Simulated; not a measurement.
A crystal relaxed with r2SCAN has space group Pnnm (No. 58) and a = 5.117 Å, b = 5.902 Å, c = 2.896 Å.

```
atom  site       x       y       z
  Xx    4g  0.3372  0.8735  0.5000
  Ru    2a  0.5000  0.5000  0.5000
```

With r2SCAN the valence top lies at S–R (0.28 of the way from S) and the conduction bottom at Γ–Z (0.44 of the way from Γ), 0.62 eV higher; the smallest vertical gap, at k = (0, 1/4, 1/4), is 1.13 eV. HSE06 gives an indirect gap of 1.06 eV, from S–R (0.28 of the way from S) to Γ–Z (0.44 of the way from Γ); the least direct gap is 1.79 eV at k = (0, 1/4, 1/4). Meshes: r2SCAN 6×4×8, HSE06 4×4×6. r2SCAN's ε∞ is 18.1, 19.0 and 15.1 along x, y and z.

Q: Which element is Xx?
A. As
B. P
C. Sb
D. N

A: B. Xx is P: a 6-atom cell of RuP₂ (Pnnm) from a materials database. Around P lie 1 P at 2.24 Å and 3 Ru at 2.36–2.37 Å; around Ru lie 6 P at 2.36–2.37 Å.

No spin polarisation and no zero-point or thermal motion.

Spin-orbit coupling is left out.

Where an edge lies off the special points, it is a point of the mesh or the k point where a search put PBE's edge or least direct gap, reused for the other functionals, whose own edges may lie a little apart.

Coordinates of k points refer to the reciprocal vectors of the primitive cell of the runs.

The meshes of the hybrids are coarse, so their gaps aren't converged to the digits shown.

Timing: 8 timed runs behind this (inputs of 6 atoms) took 3.6 s to 2.5 min of wall time each (median 20 s), on 2 threads of AMD EPYC 7R13 (Zen 3), plus one NVIDIA H100 GPU for 2 of the runs. For example: PBE band structure, 6.3 s on 2 threads; HSE06 single point, 73 s on one NVIDIA H100 GPU, with 2 threads. The times give a sense of scale, and aren't a controlled comparison. The hosts were shared, and the program was a development build.
